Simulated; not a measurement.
**LiSO$_{3}$F: reading a single point**

```xyz
12
Lattice="4.2299 3.7742 0.0000 4.2299 -3.7742 0.0000 0.0000 0.0000 -4.9333" Properties=species:S:1:pos:R:3 pbc="T T T"
Li    4.2299   -2.3045    0.0000
Li    4.2299    2.3045    0.0000
S     2.4643    0.0000   -3.5939
S     5.9955    0.0000   -1.3394
O     3.1521    1.2055   -3.8440
O     5.3077    1.2055   -1.0893
O     5.3077   -1.2055   -1.0893
O     3.1521   -1.2055   -3.8440
F     2.3214    0.0000   -2.0586
F     6.1385    0.0000   -2.8746
O     1.1082    0.0000   -4.0837
O     7.3516    0.0000   -0.8495
```

Level: LDA, no spin polarisation; 420 eV; 5×5×5 Γ-centred mesh; fermi-dirac occupations (width 0.1256 eV); the program, fixed geometry.

(1) How is the charge shared?

(2) What is the band gap?

(3) What does the stress say?

(4) What is the formation energy?

(5) Which orbitals make up the band edges?

Origin: a database entry at a rescaled volume. Caveats: atoms or cell far from equilibrium.

Answers

(1) Bader charges in e: Li +0.90, S +4.03, O -1.40, F -0.73. In the mean S gives up most and O takes most.

(2) The gap is 6.04 eV, direct at the points sampled.

(3) The pressure is 3.8 GPa (compression positive), so with the atoms held at these fractions the cell would first expand; the forces are large, so a full relaxation may end otherwise. The principal stresses 1.2, 4.5, 5.8 GPa differ, so its shape would change too.

(4) -2.06 eV an atom against the elements' usual phases (free molecules for gases, crystals otherwise, with no correction for O₂ or N₂), so it is bound against them; other compounds may still compete. Relaxing would lower it.

(5) Within 0.7 eV of the edges, the states project mainly on O p (98 %) below the gap and on Li s (56 %) and O s (18 %) above it.

Cost: the run behind this (12 atoms in its input) took 3.3 min of wall time on one thread (processor not recorded). The program was a development build.
